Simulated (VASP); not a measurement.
# TaCuN2 in VASP: convergence with PREC

The system is TaCuN2.

```
Ta Cu N
1.0
     1.56800    0.90529    5.81267
    -1.56800    0.90529    5.81267
     0.00000   -1.81057    5.81267
Ta Cu N
1 1 2
Direct
  0.49926 0.49739 0.50353
  0.99967 0.00252 0.99940
  0.88382 0.88877 0.87103
  0.11497 0.11520 0.12172
```

The cell isn't the ideal one: atoms moved at random, drawn with an rms of 0.02 Å.

| Item | Value |
| --- | --- |
| Program | VASP 6.6.1 |
| Task | single point |
| Functional | PBE |
| Potentials or basis | VASP PAW PBE potentials, release 64 (Ta_pv, Cu, N) |
| Cutoff | 520 eV |
| k mesh | 7 × 7 × 7 |
| Occupations | gaussian, width 0.02 eV |
| Spin | no spin polarisation |

These are the settings of the first run; the series varies PREC, with any setting tied to it.

Hardware: 1 thread of Intel(R) Xeon(R) Platinum 8488C (Sapphire Rapids), on a shared host.

The values tried are Low, Medium, Single, Normal, High, Accurate, loosest first. From which on does the energy stay within 1 meV/atom of the tightest run that finished?

From Medium on.

```csv
PREC,"energy less the tightest run, at zero smearing (meV/atom)",pressure (GPa),largest force (eV/Å),SCF cycles,CPU time (s),peak memory (GiB)
Low,-1.23,23.52,6.377,15,130,0.29
Medium,-0.29,23.41,6.375,15,140,0.29
Single,-0.26,23.43,6.373,15,320,0.31
Normal,-0.01,23.41,6.376,15,150,0.33
High,-0.03,23.41,6.377,15,420,0.34
Accurate,0.00,23.41,6.376,15,410,0.45
```

Against the tightest run, the pressure stays within 0.1 GPa from Medium on; the largest force stays within 0.005 eV/Å from Low on. The tightest run that finished is the yardstick and may itself not be fully converged.
